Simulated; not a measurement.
## AlGaAs$_{2}$: computed properties

All numbers below come from an electronic-structure code, DFT PBE, scalar-relativistic, plane waves, PAW.

Cutoff 420 eV; k points 12×12×12 on the computed 4-atom cell (Γ-centred); Gaussian smearing, width 0.02 eV; no spin polarisation.

The structure is relaxed at this level of theory with its symmetry kept. Whether it is the stable form of this composition wasn't checked.

```
CELL_PARAMETERS angstrom
2.02859 1.17121 6.62391
-2.02859 1.17121 6.62391
0.00000 -2.34241 6.62391
ATOMIC_POSITIONS crystal
Al 0.99973 0.99973 0.99973
Ga 0.50017 0.50017 0.50017
As 0.12464 0.12464 0.12464
As 0.62546 0.62546 0.62546
```

| Quantity | Value |
| --- | --- |
| Space group | R3m (No. 160) |
| Volume per atom | 23.61 Å³ |
| Formation energy from the elements' standard states (uncorrected) | -0.417 eV/atom |
| Kohn–Sham band gap | 0.68 eV |
| Löwdin character of the top 1 eV of the valence band | As 4p 77 %, Ga 4p 12 %, Al 3p 8 % |
| Löwdin character of the lowest 1 eV of the conduction band | Ga 4s 24 %, As 4p 19 %, As 4s 17 %, Ga 4p 15 %, Al 3p 15 %, unprojected 6 % |
| Bader charges (e) | Al (1 in the cell) 1.94, Ga (1 in the cell) 0.68, As (1 in the cell) -0.99, As (1 in the cell) -1.63 |

Run times: 4 timed runs behind this needed 1.9 s to 4.5 min of wall time each, on one thread of Intel Xeon Platinum 8259CL (Skylake/Cascade Lake), where recorded. For example: PBE single point, 4.5 min. Some hosts were shared with other jobs. The program was a development build.
